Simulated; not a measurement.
**BaS (rocksalt): a single-point run**

Wanted: a converged single-point run for BaS (rocksalt), and a check of what comes out. The structure is shown as the input types it.

Program: an electronic-structure code. Level of theory: DFT PBE, scalar-relativistic, plane waves, PAW. These are calculated values, not measurements.

1 further run of the same task is left out (it didn't finish).

**What is known from experiment.**

Barium sulfide (BaS), rock-salt phase: experimental values

The values concern crystalline BaS in the rock-salt structure (Fm-3m), the stable form at ambient pressure. All except the X-ray emission energy are compiled in reference works and serve as general benchmarks, not as fine tests.

The cubic cell edge is 6.3875 Å at 294.15 K [5]; other compiled values are 6.384 Å [3] and 6.39 Å [4]. Thermal expansion makes the room-temperature edge larger than that of a static lattice at zero kelvin, by roughly 0.01–0.02 Å, and zero-point motion adds a smaller expansion. The compiled density is 4.25 g/cm³ [14], slightly below the value of about 4.3 g/cm³ that the cell edge implies.

The standard enthalpy of formation from the elements is −460.2 kJ/mol at 298 K [7], also compiled as −460 kJ/mol [8] and −460.0 kJ/mol [9]. The standard entropy is 78.2 ± 1.3 J/(K mol) at 298 K [1], with the same central value in a second work [2]. The molar heat capacity Cp is 49.4 J/(K mol) at 298.15 K [12].

At 2 K, the indirect gap from the valence band at Γ to the conduction band at X is 3.806 eV, and the direct gaps are 3.941 eV at X and 5.229 eV at Γ [3]. These are optical energies, probably of excitonic structures, so the corresponding quasiparticle gaps should be somewhat larger. A band gap of 3.78 eV is also compiled [11]. The excitonic absorption edge, read at the point of maximum slope, lies at approximately 4 eV [10]. Exciton binding places such an edge below the corresponding quasiparticle gap, and zero-point motion is expected to lower it further relative to a static-lattice calculation.

For the infrared-active mode, one work gives TO and LO wavenumbers of 158 and 230 cm⁻¹ [6], another 150 and 246 cm⁻¹ from infrared reflection [3]. The LO–TO splitting is thus 72 or 96 cm⁻¹. The static dielectric constant from infrared reflection is 11.3 [3].

In soft X-ray emission at the S L2,3 edge, a feature at about 147.1 ± 0.1 eV is assigned to emission involving bands derived from Ba 5p, after alignment of the measured and calculated energy scales [15]. The sample was commercial 99.7% powder, pressed on carbon tape and handled without air exposure. This is an absolute emission energy, not a depth below the valence band maximum.

Three values call for caution. A doublet splitting of 0.17 eV at the absorption edge is ascribed to the Γ exciton [10], but the edge lies near the direct gap at X, far below that at Γ, so the label is doubtful. An old cohesive energy of 226 kcal/mol, relative to neutral atoms [16], exceeds the roughly 220 kcal/mol implied by the formation enthalpy and usual atomization data. The dielectric constant of 19.27 at 1 MHz [13] is an old value, well above the later 11.3, and is unsuitable as a benchmark.

Sources

[1] a printed reference work, on thermochemical data of barium and beryllium compounds
[2] a printed reference work, on standard thermodynamic properties of inorganic substances
[3] a printed reference work, on optical properties of alkaline earth chalcogenide phosphors
[4] a printed reference work, on common cubic crystal structures and lattice constants
[5] a printed reference work, on lattice parameters of rock-salt type crystals
[6] a printed reference work, on refractive indices and optical phonon modes of crystals
[7] a printed reference work, on standard thermochemical data of inorganic substances
[8] a printed reference work, on thermodynamic functions of common elements and compounds
[9] a printed reference work, on standard thermodynamic data of inorganic compounds
[10] a printed reference work, on vacuum ultraviolet spectra of alkaline-earth sulphides
[11] a printed reference work, on electroluminescence in alkaline earth sulphide phosphors
[12] a printed reference work, on standard thermochemical properties of inorganic substances
[13] a printed reference work, on properties of refractory silicides, sulfides and tellurides
[14] a printed reference work, on physical properties of inorganic compounds
[15] "Satellite-Dominated Sulfur L2,3 X-ray Emission of Alkaline Earth Metal Sulfides" (2023, doi:10.1021/acsomega.2c07228)
[16] a printed reference work, on cohesive energies of ionic crystals

This is context; the session makes no direct comparison.

### Step 1. The system as given

It takes space group Fm-3m (No. 225, cubic). The conventional cell has a = 6.428 Å, b = 6.428 Å, c = 6.428 Å, α = 90.00°, β = 90.00°, γ = 90.00°. Ba (site symmetry m-3m) has 6 S at 3.21 Å as nearest neighbours. S (site symmetry m-3m) is surrounded by 6 Ba at 3.21 Å.

Coordinates:

```
Ba S
1.0
     0.00000    3.21420    3.21420
     3.21420    0.00000    3.21420
     3.21420    3.21420    0.00000
Ba S
1 1
Direct
  0.50000 0.50000 0.50000
  0.00000 0.00000 0.00000
```

### Step 2. Input and run

File input.yaml:

```yaml
crystal:
  lattice:
    - [0.0, 3.2142043034, 3.2142043034]
    - [3.2142043034, 0.0, 3.2142043034]
    - [3.2142043034, 3.2142043034, 0.0]
  atoms:
    - { symbol: Ba, position: [0.5, 0.5, 0.5] }
    - { symbol: S, position: [0.0, 0.0, 0.0] }
basis:
  ecutwfc: "20 eV"
  ecutrho_ratio: 4
kpoints:
  mp_grid: { grid: [10, 10, 10] }
hamiltonian:
  xc: pbe
scf:
  occupations: { method: gaussian, width: 0.05 }
  max_iter: 50
output:
  forces: true
  stress: true
```

The run is started by

```bash
$ dft run input.yaml --threads 4 --pin off --max-ram 7168MiB --backend cpu --events-out ev --progress --plain --runs-dir out
```

What happens when this is run?

The program finished normally, with warnings (cutoff below recommended). It gives a pressure of -319 GPa, which is large.

The suspect setting: basis.ecutwfc is 20 eV. The basis cutoff is far too low: the plane waves can't represent the orbitals near the cores. The potentials' recommended cutoff is 420 eV.

Run again and compare: set basis.ecutwfc to 420.

Of two timed runs behind this (inputs of 2 atoms), the shorter needed 0.4 s of wall time and the longer 1.5 s, on 4 threads of Arm Neoverse N1. Among them: PBE single point, 1.5 s. The hosts were shared, so the times are rough. The program was a development build.
